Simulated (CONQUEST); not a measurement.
# Ge (Fd-3m) in CONQUEST: further runs

The runs below take Ge through equation of state, with LDA.

Program: CONQUEST 1.3. These are calculated values, not measurements. Logs are shortened: lines on timing, memory, paths and dates and some standing lists are left out, and cuts for length are marked.

**The experiment to reproduce.**

From “Sub-monolayer structures of Ag overlayers on Ge(111): experimental observations and first-principles study”, 2019, arxiv:1908.00180, for a bulk crystal of Ge: bulk modulus 75.8 GPa.

The runs below are set against these values where they give the same quantity.

## Step 1: Starting point

The structure is cubic, space group Fd-3m (No. 227). The conventional cell has a = 5.658 Å, b = 5.658 Å, c = 5.658 Å, α = 90.00°, β = 90.00°, γ = 90.00°. Ge (site symmetry -43m) has 4 Ge at 2.45 Å as nearest neighbours.

## Step 2: Equation of state, LDA, 21.28 Å³/atom (volume scaled by 0.94)

Conquest_input

```
IO.Title Ge
IO.Coordinates coords.dat
IO.FractionalAtomicCoords T
IO.Iprint 2
IO.Iprint_init 1
General.NumberOfSpecies 1
General.PseudopotentialType hamann
AtomMove.TypeOfRun static
AtomMove.FullStress T
Grid.PointsAlongX 40
Grid.PointsAlongY 40
Grid.PointsAlongZ 60
DM.SolutionMethod diagon
Diag.MPMesh T
Diag.GammaCentred T
Diag.MPMeshX 7
Diag.MPMeshY 7
Diag.MPMeshZ 5
Diag.kT 0.00183747
minE.SCTolerance 1e-6
SC.MaxIters 100
IO.AtomChargeOutput T
%block ChemicalSpeciesLabel
1 72.610 Ge
%endblock
```

coords.dat

```
    7.4058619734     0.0000000000     0.0000000000
    0.0000000000     7.4058619734     0.0000000000
    0.0000000000     0.0000000000    10.4734704432
4
  0.0000000000   0.5000000000   0.2500000000 1 T T T
  0.5000000000   0.0000000000   0.7500000000 1 T T T
  0.0000000000   0.0000000000   0.5000000000 1 T T T
  0.5000000000   0.5000000000   0.0000000000 1 T T T
```

Potentials or basis: PseudoDojo NC LDA, DZP, grid of 40 × 40 × 60 points.

Started as:

```sh
$ Conquest
```

Log:

```text
Simulation cell dimensions:     7.4059 a0 x     7.4059 a0 x    10.4735 a0

      Atomic coordinates (a0)
         Atom         X         Y         Z  Species
            1    0.0000    3.7029    2.6184        1
            2    3.7029    0.0000    7.8551        1
            3    0.0000    0.0000    5.2367        1
            4    3.7029    3.7029    0.0000        1

         Monkhorst-Pack mesh:   7 x   7 x   5 gamma-centred
        This calculation includes non-local pseudopotentials,
         with a maximum core radius of      7.01066423

    Job title: Ge
    Job to be run: static calculation

[... 5 lines left out ...]
      Using Fermi-Dirac smearing

    Integration grid size:     40 x   40 x   60

    Integration grid spacing:  0.185 a0 x 0.185 a0 x 0.175 a0

    Number of species:  1
    --------------------------------------------------------
    |   #  mass (au)  Charge (e)  SF Rad (a0)  NSF  Label  |
    --------------------------------------------------------
    |   1     72.610      14.000        7.221   18  Ge     |
    --------------------------------------------------------
          SCF tolerance:                 0.00000100
          SCF iterations:               100

    LibXC version:  6. 2. 2
    Using the LDA functional Slater exchange
    Using the LDA functional Perdew & Wang

           radial cut-off to be used is taken to be max PAO cut-off radius for this species:    7.010664

           greatest ang. mom. for making density from PAOs:  2
    Minimum blocs/proc is     1500. Maximum blocs/proc is     1500
    set_atom_dens: In set_atomic_density, electrons :      56.000000000000
 matrix_size & matrix_size_padH =           72          72

    Screened ion int: energy:    -280.383021663603 Ha

    new_SC_potl: Starting.  Tolerance:  0.10000E-05

    PulayMixSC: Starting Pulay mixing, A_up =  0.500 A_dn =  0.500
    PulayMixSC: Spin non-polarised calculation.
          Harris-Foulkes Energy            :      -356.896602045047985 Ha
          GroundState Energy (E-(1/2)TS)   :      -356.896606887202040 Ha
          Free Energy (E-TS)               :      -356.896611729356152 Ha
          DFT Total Energy                 :      -356.881790363441269 Ha
          Total number of electrons        :        55.999999999999950
    PulayMixSC: Pulay iteration     1 residual:              0.16964E-02
          Harris-Foulkes Energy            :      -356.886260400005824 Ha
          GroundState Energy (E-(1/2)TS)   :      -356.886269124867965 Ha
          Free Energy (E-TS)               :      -356.886277849730106 Ha
          DFT Total Energy                 :      -356.883739816128013 Ha
          Total number of electrons        :        56.000021274918510
    PulayMixSC: Pulay iteration     2 residual:              0.71604E-03
          Harris-Foulkes Energy            :      -356.884102951920568 Ha
          GroundState Energy (E-(1/2)TS)   :      -356.884116666512568 Ha
          Free Energy (E-TS)               :      -356.884130381104626 Ha
          DFT Total Energy                 :      -356.884096226527674 Ha
          Total number of electrons        :        56.000040487422886
    PulayMixSC: Pulay iteration     3 residual:              0.76741E-04
          Harris-Foulkes Energy            :      -356.884097093644073 Ha
          GroundState Energy (E-(1/2)TS)   :      -356.884111180874811 Ha
          Free Energy (E-TS)               :      -356.884125268105606 Ha
          DFT Total Energy                 :      -356.884096806366074 Ha
          Total number of electrons        :        56.000042610522421
    PulayMixSC: Pulay iteration     4 residual:              0.66004E-05
          Harris-Foulkes Energy            :      -356.884096680916969 Ha
          GroundState Energy (E-(1/2)TS)   :      -356.884110691394483 Ha
          Free Energy (E-TS)               :      -356.884124701871997 Ha
          DFT Total Energy                 :      -356.884096677503180 Ha
          Total number of electrons        :        56.000043605147553
    PulayMixSC: Pulay iteration     5 residual:              0.72636E-06
    PulayMixSC: Reached SCF tolerance of  0.72636E-06 after      5 iterations
      | Number of electrons      =        56.000044
      |* band energy as 2Tr[K.H] =       -49.382633843233826 Ha
      |  screened ion-ion energy =      -280.383021663602733 Ha
      |  Ha correction           =         0.782099166856297 Ha
      |  XC correction           =       -27.900538228170916 Ha
      | GS Energy as E-(1/2)TS   =      -356.884110691394483 Ha
      | Free Energy as E-TS      =      -356.884124701871997 Ha
      |* Harris-Foulkes energy   =      -356.884096680916969 Ha
      |* DFT total energy        =      -356.884096677503180 Ha
      |  estimated accuracy      =        -0.000000003413788 Ha

    force: Forces on atoms (Ha/a0)
    force:  Atom   X              Y              Z
    force:     1  -0.0000000000  -0.0000000000  -0.0000000000
    force:     2  -0.0000000000   0.0000000000   0.0000000000
    force:     3  -0.0000000000  -0.0000000000   0.0000000000
    force:     4  -0.0000000000  -0.0000000000   0.0000000000

    force: Maximum force :        0.00000000(Ha/a0) on atom         2 in z direction
    force: Force Residual:        0.00000000 Ha/a0
    force: Total stress:         -3.81877214     0.00000000    -0.00000000 GPa
                             0.00000000    -3.81877214    -0.00000000
                            -0.00000000    -0.00000000    -3.78889908
    force: Average pressure:      3.80881445 GPa

    force: Finished force
    get_E_and_F: Change in energy during last step of electronic optimisation:  0.41273E-06

    BIBLIOGRAPHY: Please consider citing the following references in the conquest.bib file

    CONQUEST:         Bowler2002pt, Miyazaki2004, Nakata2020
    Basis:            Bowler2019
    DM:               Bowler:2006xr
    Pseudopotentials: Hamann2013, Bowler2019
    XC references from LibXC:
      P. A. M. Dirac.,  Math. Proc. Cambridge Philos. Soc. 26, 376 (1930)
```

Wall time 30 s (1 thread of Intel Xeon 6975P-C (Granite Rapids), shared host); peak memory 0.74 GiB.

Results:

| Property | Result |
| --- | --- |
| Free energy | -9711.3118 eV |
| Pressure | 3.8 GPa |
| Band gap on the k mesh | 0.33 eV |

Caveat: an odd mesh through Γ misses points on the zone boundary, where band edges often lie; the basis of atomic orbitals isn't converged, which shifts pressures, moduli and gaps.

## Step 3: Equation of state, LDA, 21.73 Å³/atom (volume scaled by 0.96)

Conquest_input is that of step 2.

coords.dat

```
    7.4580176494     0.0000000000     0.0000000000
    0.0000000000     7.4580176494     0.0000000000
    0.0000000000     0.0000000000    10.5472297076
4
  0.0000000000   0.5000000000   0.2500000000 1 T T T
  0.5000000000   0.0000000000   0.7500000000 1 T T T
  0.0000000000   0.0000000000   0.5000000000 1 T T T
  0.5000000000   0.5000000000   0.0000000000 1 T T T
```

Potentials or basis: PseudoDojo NC LDA, DZP, grid of 40 × 40 × 60 points.

Started as:

```sh
$ Conquest
```

Wall time 31 s (1 thread of Intel Xeon 6975P-C (Granite Rapids), shared host); peak memory 0.75 GiB.

It converged, with:

```
Free energy            : -9711.3446 eV
Pressure               : 2.1 GPa
Band gap on the k mesh : 0.21 eV
```

Caveat: an odd mesh through Γ misses points on the zone boundary, where band edges often lie; the basis of atomic orbitals isn't converged, which shifts pressures, moduli and gaps; the run breaks the cell's symmetry a little.

## Step 4: Equation of state, LDA, 22.19 Å³/atom (volume scaled by 0.98)

Conquest_input is that of step 3.

coords.dat

```
    7.5094538792     0.0000000000     0.0000000000
    0.0000000000     7.5094538792     0.0000000000
    0.0000000000     0.0000000000    10.6199715213
4
  0.0000000000   0.5000000000   0.2500000000 1 T T T
  0.5000000000   0.0000000000   0.7500000000 1 T T T
  0.0000000000   0.0000000000   0.5000000000 1 T T T
  0.5000000000   0.5000000000   0.0000000000 1 T T T
```

Started as:

```sh
$ Conquest
```

Run time: 31 s. Hardware: 1 thread of Intel Xeon 6975P-C (Granite Rapids), shared host; peak memory 0.75 GiB.

The run converged. Its results:

* Free energy: -9711.3595 eV
* Pressure: 0.5 GPa
* Band gap on the k mesh: none (metal or under the smearing width)

Caveat: the basis of atomic orbitals isn't converged, which shifts pressures, moduli and gaps; the run breaks the cell's symmetry a little.

## Step 5: Equation of state, LDA, 22.64 Å³/atom

Conquest_input is that of step 4.

coords.dat

```
    7.5601949717     0.0000000000     0.0000000000
    0.0000000000     7.5601949717     0.0000000000
    0.0000000000     0.0000000000    10.6917302624
4
  0.0000000000   0.5000000000   0.2500000000 1 T T T
  0.5000000000   0.0000000000   0.7500000000 1 T T T
  0.0000000000   0.0000000000   0.5000000000 1 T T T
  0.5000000000   0.5000000000   0.0000000000 1 T T T
```

Started as:

```sh
$ Conquest
```

Wall time 32 s (1 thread of Intel Xeon 6975P-C (Granite Rapids), shared host); peak memory 0.75 GiB.

The run converged. Its results:

```yaml
Free_energy: -9711.3582 eV
Pressure: -1.0 GPa
Band_gap_on_the_k_mesh: none (metal or under the smearing width)
```

Caveat: the basis of atomic orbitals isn't converged, which shifts pressures, moduli and gaps; the run breaks the cell's symmetry a little.

## Step 6: Equation of state, LDA, 23.09 Å³/atom (volume scaled by 1.02)

Conquest_input is that of step 5.

coords.dat

```
    7.6102639472     0.0000000000     0.0000000000
    0.0000000000     7.6102639472     0.0000000000
    0.0000000000     0.0000000000    10.7625384866
4
  0.0000000000   0.5000000000   0.2500000000 1 T T T
  0.5000000000   0.0000000000   0.7500000000 1 T T T
  0.0000000000   0.0000000000   0.5000000000 1 T T T
  0.5000000000   0.5000000000   0.0000000000 1 T T T
```

Potentials or basis: PseudoDojo NC LDA, DZP, grid of 40 × 40 × 60 points.

Started as:

```sh
$ Conquest
```

Run time: 32 s. Hardware: 1 thread of Intel Xeon 6975P-C (Granite Rapids), shared host; peak memory 0.7 GiB.

The run converged. Its results:

```
Free energy            : -9711.3373 eV
Pressure               : -2.4 GPa
Band gap on the k mesh : none (metal or under the smearing width)
```

Caveat: the basis of atomic orbitals isn't converged, which shifts pressures, moduli and gaps.

## Step 7: Equation of state, LDA, 23.54 Å³/atom (volume scaled by 1.04)

Conquest_input is that of step 6.

coords.dat

```
    7.6596826303     0.0000000000     0.0000000000
    0.0000000000     7.6596826303     0.0000000000
    0.0000000000     0.0000000000    10.8324270584
4
  0.0000000000   0.5000000000   0.2500000000 1 T T T
  0.5000000000   0.0000000000   0.7500000000 1 T T T
  0.0000000000   0.0000000000   0.5000000000 1 T T T
  0.5000000000   0.5000000000   0.0000000000 1 T T T
```

Started as:

```sh
$ Conquest
```

It took 30 s on 1 thread of Intel Xeon 6975P-C (Granite Rapids), shared host; peak memory 0.7 GiB.

Results (log left out):

- Free energy: -9711.3039 eV
- Pressure: -3.4 GPa
- Band gap on the k mesh: none (metal or under the smearing width)

Caveat: the basis of atomic orbitals isn't converged, which shifts pressures, moduli and gaps; the run breaks the cell's symmetry a little.

## Step 8: Equation of state, LDA, 24.00 Å³/atom (volume scaled by 1.06)

Conquest_input is that of step 7.

coords.dat

```
    7.7084717332     0.0000000000     0.0000000000
    0.0000000000     7.7084717332     0.0000000000
    0.0000000000     0.0000000000    10.9014252695
4
  0.0000000000   0.5000000000   0.2500000000 1 T T T
  0.5000000000   0.0000000000   0.7500000000 1 T T T
  0.0000000000   0.0000000000   0.5000000000 1 T T T
  0.5000000000   0.5000000000   0.0000000000 1 T T T
```

Started as:

```sh
$ Conquest
```

It took 29 s on 1 thread of Intel Xeon 6975P-C (Granite Rapids), shared host; peak memory 0.7 GiB.

The run converged. Its results:

```
Free energy            : -9711.2608 eV
Pressure               : -4.3 GPa
Band gap on the k mesh : none (metal or under the smearing width)
```

Caveat: the basis of atomic orbitals isn't converged, which shifts pressures, moduli and gaps; the run breaks the cell's symmetry a little.

## Step 9: Equation of state, LDA

Potentials or basis: PseudoDojo NC LDA, DZP, grid of 40 × 40 × 60 points.

This step only gathers the single runs of the series.

Results:

- Equilibrium volume: 22.32 Å³/atom
- Bulk modulus: 74 GPa
- Pressure derivative of the bulk modulus: 5.1 (rough: it moves with the points fitted)

Energy against volume, from the lowest point:
| volume (Å³/atom) | energy (meV/atom) |
| --- | --- |
| 21.281 | 11.92 |
| 21.733 | 3.70 |
| 22.186 | 0.00 |
| 22.639 | 0.31 |
| 23.092 | 5.55 |
| 23.545 | 13.88 |
| 23.997 | 24.66 |

Caveat: the DZP basis gives volumes some 2 % larger than converged bases do, and moduli off by several per cent; the basis of atomic orbitals isn't converged, which shifts pressures, moduli and gaps.

## Step 10: For comparison

An earlier run on the cell as given: functional PBE; potentials or basis PseudoDojo NC PBE, DZP, grid cutoff 120 Ha; k mesh 7 × 7 × 5; occupations fermi-dirac, width 0.05 eV; no spin polarisation.

- Pressure: 4.2 GPa
- Band gap on the k mesh: none (metal or under the smearing width)

## Step 11: Against experiment

Step 9. Against the measured bulk modulus of Ge, 75.8 GPa (quoted in “Sub-monolayer structures of Ag overlayers on Ge(111): experimental observations and first-principles study”, 2019, arxiv:1908.00180), the calculated 74 GPa is off by -2.6 %. The fit is for a static lattice scaled at fixed shape and fixed fractional positions.
